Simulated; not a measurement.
# KAsF6: checks on the settings of a gradient run, part 2 of 2

Aim: follow the field gradients at the nuclei of KAsF6 through further changes. The cell is a COD entry. Its positions were relaxed in an earlier run. Planned: a check of kind; a check of shift with n_extra_bands.

DFT, PBE, plane-wave PAW, default files, scalar-relativistic, as far as a step names no other.

## 3. A check on settings: kpoints.mp_grid.shift = [0.5, 0.5, 0.5], scf.n_extra_bands = 32

Input file input.yaml:

```yaml
crystal:
  lattice:
    - [3.6739989896, 2.1211843056, 2.42467]
    - [-3.6739989896, 2.1211843056, 2.42467]
    - [0.0, -4.2423686113, 2.42467]
  atoms:
    - { symbol: K, position: [0.5, 0.5, 0.5] }
    - { symbol: As, position: [0.0, 0.0, 0.0] }
    - { symbol: F, position: [0.2880408099, 0.2170321598, 0.9214090726] }
    - { symbol: F, position: [0.9214090726, 0.2880408099, 0.2170321598] }
    - { symbol: F, position: [0.2170321598, 0.9214090726, 0.2880408099] }
    - { symbol: F, position: [0.7119591901, 0.7829678402, 0.0785909274] }
    - { symbol: F, position: [0.0785909274, 0.7119591901, 0.7829678402] }
    - { symbol: F, position: [0.7829678402, 0.0785909274, 0.7119591901] }
kpoints:
  mp_grid: { grid: [4, 4, 4], shift: [0.5, 0.5, 0.5] }
scf:
  occupations: { method: fermi_dirac, width: 0.02 }
  n_extra_bands: 32
hamiltonian:
  xc: pbe
  pseudopotentials: { kind: paw }
output:
  forces: true
  stress: true
  populations: true
  efg:
    quadrupole_moments_barn: { K: 0.0603, As: 0.311 }
    contact_densities: true
  write_density: true
  write_potential: true
  elf: true
  volumetric_format: npy
```

On the command line:

```bash
$ dft run input.yaml --threads 1 --pin off --max-ram 3072MiB --backend cpu --events-out ev --progress --plain --runs-dir out
```

What it wrote:

```text
Warning: RAYON_NUM_THREADS=1 ignored (pool sized by the plan → 1); use --threads N
scf.n_extra_bands = 32 over 33 filled bands (N_el = 66.0): the run solves 65 bands
Engine: dft, x86_64-unknown-linux-gnu
Pseudopotentials: kind: paw
Pseudopotential: K, paw, valence charge 9, recommended cutoff 420 eV (normal), K.paw
Pseudopotential: As, paw, valence charge 15, recommended cutoff 420 eV (normal), As.paw
Pseudopotential: F, paw, valence charge 7, recommended cutoff 420 eV (normal), F.paw
Functional definition: PBE
  parameter kappa = 0.804
  parameter beta = 0.06672455060314922
  exchange = pbe_x(kappa = kappa, mu = beta*pi^2/3)
  correlation = pbe_c(beta = beta)
Crystal: 8 atoms, lattice volume = 113.376 Å³
Basis set: ecut = 420 eV, 2223 PW (Γ), exchange–correlation on 72×72×72 points (8 copies of the dense FFT grid, shifted against one another)
Bands: 65, of which v1, the nominal top of the filled ones, is band 33 counted from 1 (32 counted from 0)
Symmetry: 6 space group operations
Space group: R-3 (ITA 148), of the structure as read, at distance tolerance 4.8e-5 Å
k-points: 12 of 64
Non-local potential: K, projectors of the file, l = 0: 3, l = 1: 2, l = 2: 2
Non-local potential: As, projectors of the file, l = 0: 2, l = 1: 2, l = 2: 3, l = 3: 1
Non-local potential: F, projectors of the file, l = 0: 2, l = 1: 2, l = 2: 1
PAW form: soft (Blöchl's): semilocal exchange-correlation on the pseudo side does not see the compensation charge
PAW one-centre angular grid: K, 110 points (default); XC on 64 Gauss nodes
PAW one-centre angular grid: As, 590 points (default); XC on 64 Gauss nodes
PAW one-centre angular grid: F, 110 points (default); XC on 64 Gauss nodes
Initial density: superposition of atomic densities (neutral atoms: chi_scale 0, normalization atom), corrected by the library's trained network
Initial wavefunctions: pseudopotential atomic-orbital guess
Functional: x = pbe(κ = 0.804, μ = 0.2195149727645171), c = pbe(β = 0.06672455060314922)
SCF iter   1: F=—  HF=-11246.768567 eV  |F-HF|=—  |Δ(HF+E_count)|=         —  Δρ=1.20e-3  dr2=4.76e-4  ethr=1.77e-3  ⟨swp⟩=6.0  Hψ=3756  notcnv=0  defer=169
preconditioner: auto → Resta (q_TF=auto, 2.493 Å⁻¹)  ε∞=2.0  [insulator: Δε(μ)=5.466 eV  Ē_g=25.505 eV  σ=0.020 eV  W_gap=1.00  n_scr=24 (ndim 8)  ℏωp=26.1 eV  f_vac=0.188  D(μ)=0.00/eV (n_scr^D=0)  ε∞_Penn≈2.0]
SCF iter   2: F=—  HF=-11246.768974 eV  |F-HF|=—  |Δ(HF+E_count)|=   4.07e-4  Δρ=5.85e-4  dr2=1.12e-4  ethr=7.21e-7  ⟨swp⟩=2.0  Hψ=1301  notcnv=0  defer=284
SCF iter   3: F=—  HF=-11246.769258 eV  |F-HF|=—  |Δ(HF+E_count)|=   2.84e-4  Δρ=1.99e-4  dr2=2.04e-5  ethr=1.70e-7  ⟨swp⟩=2.0  Hψ=850  notcnv=0  defer=284
SCF iter   4: F=—  HF=-11246.769237 eV  |F-HF|=—  |Δ(HF+E_count)|=   2.13e-5  Δρ=4.25e-5  dr2=1.42e-6  ethr=3.09e-8  ⟨swp⟩=2.0  Hψ=831  notcnv=0  defer=284
SCF iter   5: F=—  HF=-11246.769238 eV  |F-HF|=—  |Δ(HF+E_count)|=   5.59e-7  Δρ=1.78e-5  dr2=2.52e-7  ethr=2.16e-9  ⟨swp⟩=2.0  Hψ=785  notcnv=0  defer=284
SCF iter   6: F=-11246.769238 eV  HF=-11246.769238 eV  |F-HF|=8.53e-10  |Δ(HF+E_count)|=   6.63e-8  Δρ=5.78e-6  dr2=3.08e-8  ethr=1.52e-10  ⟨swp⟩=16.6  Hψ=6280  notcnv=0
SCF 1 converged in 6 iterations: F = -11246.769238 eV  dr2 = 3.08e-8
SCF converged after 6 iterations
Free energy (F): -11246.769238 eV
Harris-Foulkes:  -11246.769238 eV  (|F-HF|=8.53e-10)
Internal energy: -11246.769238 eV  (E = F + TS)
E sigma→0 (E₀):  -11246.769238 eV
Fermi energy:    3.453227 eV
--- Per-component energies (eV) ---
  E_band       = -731.506119
  E_kinetic    = 1596.275691
  E_local      = -7204.768418  (includes V_loc(G=0)·N_el)
  E_nonlocal   = -209.366376
  E_hartree    = 3074.797933
  E_xc         = -690.148206
  E_vxc        = -854.530199  (∫ρ·V_xc dr)
  E_paw        = -3829.666163  (= ΣΔE_a)
  E_vpaw       = -208.723371  (= ΣTr[D̂ρ^β])
  E_aug_tail   = 0.012492  (compensation charges beyond the density's cutoff)
  E_ewald      = -3983.906192
  E_smearing   = -0.000000  (= −TS)
  E_closure    = 0.000000  (closes the sum)
  Σ components = -11246.769238   (vs F -11246.769238, Δ=0.00e0)
--- Forces (eV/Å), atoms counted from 1 ---
  atom   1  K      0.00000000    -0.00000000    -0.00000000
  atom   2  As     0.00000000     0.00000000     0.00000000
  atom   3  F      0.00243480    -0.00133800     0.00394386
  atom   4  F     -0.00005866     0.00277760     0.00394386
  atom   5  F     -0.00237614    -0.00143960     0.00394386
  atom   6  F     -0.00243480     0.00133800    -0.00394386
  atom   7  F      0.00005866    -0.00277760    -0.00394386
  atom   8  F      0.00237614     0.00143960    -0.00394386
  max |Σ_I F_I| component: 8.67e-19 eV/Å
--- Stress (GPa, compression-positive) ---
        2.000027      -0.000003      -0.000000
        0.000003       2.000027       0.000000
        0.000000       0.000000       1.584408
  P = ⅓ Tr σ = 1.8615 GPa (18.615 kbar)
--- PAW observables at the nuclei: V_zz in 10²¹ V/m², potentials from the cell's mean, atoms counted from 1 ---
  atom   1  K  V_zz =    +0.532934   η = 0.0000   by run symmetry: allowed   C_q = +0.7770 MHz
            electrostatic potential = -2064.090221 V   contact ρ = 34765.963034 e/Å³
  atom   2  As V_zz =    -0.392767   η = 0.0000   by run symmetry: allowed   C_q = -2.9536 MHz
            electrostatic potential = -4505.968331 V   contact ρ = 235441.655852 e/Å³
  atom   3  F  V_zz =   +19.960801   η = 0.0848   by run symmetry: allowed
            electrostatic potential = -734.486794 V   contact ρ = 3128.952073 e/Å³
  atom   4  F  V_zz =   +19.960801   η = 0.0848   by run symmetry: allowed
            electrostatic potential = -734.486794 V   contact ρ = 3128.952073 e/Å³
  atom   5  F  V_zz =   +19.960801   η = 0.0848   by run symmetry: allowed
            electrostatic potential = -734.486794 V   contact ρ = 3128.952073 e/Å³
  atom   6  F  V_zz =   +19.960801   η = 0.0848   by run symmetry: allowed
            electrostatic potential = -734.486794 V   contact ρ = 3128.952073 e/Å³
  atom   7  F  V_zz =   +19.960801   η = 0.0848   by run symmetry: allowed
            electrostatic potential = -734.486794 V   contact ρ = 3128.952073 e/Å³
  atom   8  F  V_zz =   +19.960801   η = 0.0848   by run symmetry: allowed
            electrostatic potential = -734.486794 V   contact ρ = 3128.952073 e/Å³
--- Band table (eV; the first three rows and the last of 12) ---
  k-point 0: bands = ["-34.3905", "-34.3905", "-34.2536", "-34.2508", "-34.2508", "-24.5055", "-21.5268", "-20.0358", "-19.9958", "-19.9958", "-19.2370", "-19.2370", "-8.0429", "-7.9960", "-7.9960", "-7.6610", "-3.7233", "-3.6924", "-3.6924", "-1.7289", "-1.7289", "-1.3780", "-1.0723", "-1.0723", "-0.4495", "-0.3979", "-0.3979", "-0.2932", "0.0838", "0.0838", "0.4073", "0.4073", "0.7238", "6.2886", "10.9044", "11.7781", "11.7781", "13.0657", "13.3341", "13.3341", "13.8252", "13.8252", "13.9325", "15.1670", "16.1542", "16.1542", "17.7366", "18.0486", "18.0486", "18.6936", "19.3299", "19.3299", "21.4598", "21.5523", "21.5523", "22.6215", "22.6215", "23.9866", "23.9866", "24.5141", "25.1718", "26.1289", "26.1289", "26.7590", "27.8638"]
  k-point 1: bands = ["-34.3906", "-34.3905", "-34.2536", "-34.2508", "-34.2508", "-24.5022", "-21.4901", "-20.0875", "-20.0139", "-19.9686", "-19.2645", "-19.2276", "-8.1147", "-8.0315", "-7.9898", "-7.4643", "-3.8357", "-3.7186", "-3.7024", "-1.7623", "-1.5206", "-1.3707", "-1.0766", "-1.0239", "-0.5886", "-0.4506", "-0.2964", "-0.2291", "-0.1319", "0.0683", "0.4101", "0.5305", "0.6467", "6.6831", "10.8331", "11.5364", "11.9645", "12.8381", "13.1831", "13.5254", "13.7145", "14.0572", "14.2131", "14.4905", "15.9236", "16.1808", "17.8331", "18.1660", "18.2665", "18.6866", "19.2122", "19.3033", "20.5855", "21.2956", "21.9675", "23.0400", "23.1542", "23.5695", "23.9876", "24.0176", "25.6477", "25.9870", "26.7205", "26.7870", "27.5285"]
  k-point 2: bands = ["-34.3906", "-34.3905", "-34.2536", "-34.2508", "-34.2508", "-24.5028", "-21.4913", "-20.0826", "-20.0117", "-19.9563", "-19.2794", "-19.2311", "-8.1788", "-8.0289", "-7.9868", "-7.4159", "-3.7772", "-3.7476", "-3.6333", "-1.7808", "-1.5944", "-1.3570", "-1.1767", "-1.0446", "-0.5251", "-0.4059", "-0.2856", "-0.2096", "-0.0891", "0.0727", "0.3877", "0.5016", "0.6265", "6.5711", "10.8747", "11.8675", "12.1751", "12.5112", "12.9375", "13.3264", "13.9096", "14.0149", "14.2766", "14.7670", "15.9333", "16.3657", "17.4430", "17.8938", "18.3795", "18.9171", "19.3101", "19.7410", "20.4792", "20.8258", "21.9654", "22.0754", "23.0580", "23.4665", "23.7392", "24.5918", "25.8526", "26.2543", "26.4385", "27.1071", "27.3460"]
  k-point 11: bands = ["-34.3906", "-34.3906", "-34.2536", "-34.2508", "-34.2508", "-24.4978", "-21.4218", "-20.0984", "-19.9932", "-19.9848", "-19.3093", "-19.2949", "-8.0774", "-8.0097", "-7.9863", "-7.5197", "-3.8028", "-3.5884", "-3.5342", "-1.6903", "-1.4853", "-1.4326", "-1.2119", "-1.0599", "-0.6248", "-0.4727", "-0.4512", "-0.1618", "-0.1414", "0.1330", "0.4107", "0.5158", "0.5345", "6.7407", "11.7875", "11.8879", "12.1076", "12.8634", "13.2805", "13.3837", "13.5017", "13.8719", "14.2944", "14.8121", "15.2047", "15.5326", "17.1669", "17.5464", "17.5902", "18.7954", "19.3588", "19.7408", "20.3552", "20.5591", "21.7795", "22.6249", "23.5689", "23.8204", "24.9137", "25.1864", "25.6203", "25.6912", "25.8834", "26.2668", "26.8551"]
--- Löwdin populations: 8 sites ---
  site symbol       q [e]
     0      K      8.1749
     1     As     12.7587
     2      F      7.4595
     3      F      7.4595
     4      F      7.4595
     5      F      7.4595
     6      F      7.4595
     7      F      7.4595
  spilling = 0.004690 (of n_electrons = 66.000000)
```

Wall time 18 s (1 thread of Intel Xeon at 2.50GHz (Skylake/Cascade Lake), shared host); peak memory 0.49 GiB.

At the end: gap on the mesh 5.46 eV, largest force 0.005 eV/Å, pressure 1.9 GPa.

What changed since step 1 (V_zz in 10²¹ V/m²):

```
site       atoms  V_zz, PBE relaxed  V_zz, new settings  η, PBE relaxed  η, new settings
   K           1               0.53                0.53            0.00             0.00
  As           2              -0.39               -0.39            0.00             0.00
   F  3, 4, 5, …              19.96               19.96            0.08             0.08
```

The sizes of the gradients above 0.15 moved by less than 0.1 % at any site. The free energy moved by +0.1 meV/atom.

Axes a, b and c in the maps are those of this run's conventional cell (a, b, c = 7.348, 7.348, 7.274 Å).

Density in a lattice plane of the grid's cell (edges 7.35 and 7.27 Å, at 0.000 of the third edge), which holds K and As.

Values in e/Å³, 12 rows by 12 columns:
```
 3.15  0.94  1.60  0.65  0.06  0.04  0.12  0.10  0.03  0.07  0.28  0.71
 0.19  0.52  3.04  1.11  0.08  0.11  0.65  0.52  0.08  0.08  0.29  0.27
 0.05  0.12  0.35  0.18  0.03  0.08  0.43  0.36  0.06  0.03  0.08  0.07
 0.16  0.08  0.03  0.02  0.02  0.03  0.06  0.06  0.02  0.01  0.02  0.08
 2.44  0.90  0.07  0.03  0.06  0.04  0.02  0.03  0.03  0.02  0.07  0.90
 4.14  2.40  0.14  0.03  0.07  0.05  0.02  0.05  0.07  0.03  0.14  2.40
 2.44  0.90  0.07  0.02  0.03  0.03  0.02  0.04  0.06  0.03  0.07  0.90
 0.16  0.08  0.02  0.01  0.02  0.06  0.06  0.03  0.02  0.02  0.03  0.08
 0.05  0.07  0.08  0.03  0.06  0.36  0.43  0.08  0.03  0.18  0.35  0.12
 0.19  0.27  0.29  0.08  0.08  0.52  0.65  0.11  0.08  1.11  3.04  0.52
 3.15  0.71  0.28  0.07  0.03  0.10  0.12  0.04  0.06  0.65  1.60  0.94
34.50  3.05  0.27  0.09  0.02  0.02  0.02  0.02  0.02  0.09  0.27  3.05
```
Columns run along the first of these edges and rows up along the second, over one cell in 12 and 12 even steps from the bottom left corner. Atoms in the plane (fractional): K at (0.00, 0.50), As at (0.00, 0.00).

ELF in the same plane.

Ten even steps from '0' (0.00) to '9' (0.88):
```
124566530000110000001242
335789861003554200133333
125899961026887400145321
014899850037888610134310
002577510026887510012100
000012000002454200000000
652000000000000000000025
998500000000000000001589
999820001100000000002899
589930000100000100003998
999820000000000110002899
998510000000000000000589
652000000000000000000025
000000000245420000021000
000121001578862001577520
001343101688873005899841
112354100478862016999852
333333100245530016898753
124210000001100003566542
313311000000000000011331
```
Columns run along the first of these edges and rows up along the second, over one cell in 24 and 20 even steps from the bottom left corner. Atoms in the plane (fractional): K at (0.00, 0.50), As at (0.00, 0.00).

Both are smooth fields of the valence electrons: close to the nuclei they are not physical.

The highest ELF values outside the cores: 0.85 beside F, off the lines to its neighbours, 0.6 Å from F.

## 4. Outcome

What follows sums up all 2 parts.

| quantity | value |
| --- | --- |
| state (step 1) | gap on the mesh 5.18 eV, largest force 0.005 eV/Å, pressure 1.9 GPa |
| V_zz by site, step 1 (10²¹ V/m²) | K 0.53, As -0.39, F 19.96 |
| largest C_Q in size, step 1 | 2.95 MHz, ⁷⁵As at As |
| step 2 (scf.eigensolver.kind = davidson) against step 1 | less than 0.1 % at any site |
| step 3 (kpoints.mp_grid.shift = [0.5, 0.5, 0.5], scf.n_extra_bands = 32) against step 1 | less than 0.1 % at any site |

In words: The largest gradient sits at F (1 As at 1.76 Å; also 2 K at 2.86–2.97 Å).

These are semilocal Kohn-Sham gaps, which aren't the measured quantity. Such gaps usually fall short of the measured ones.
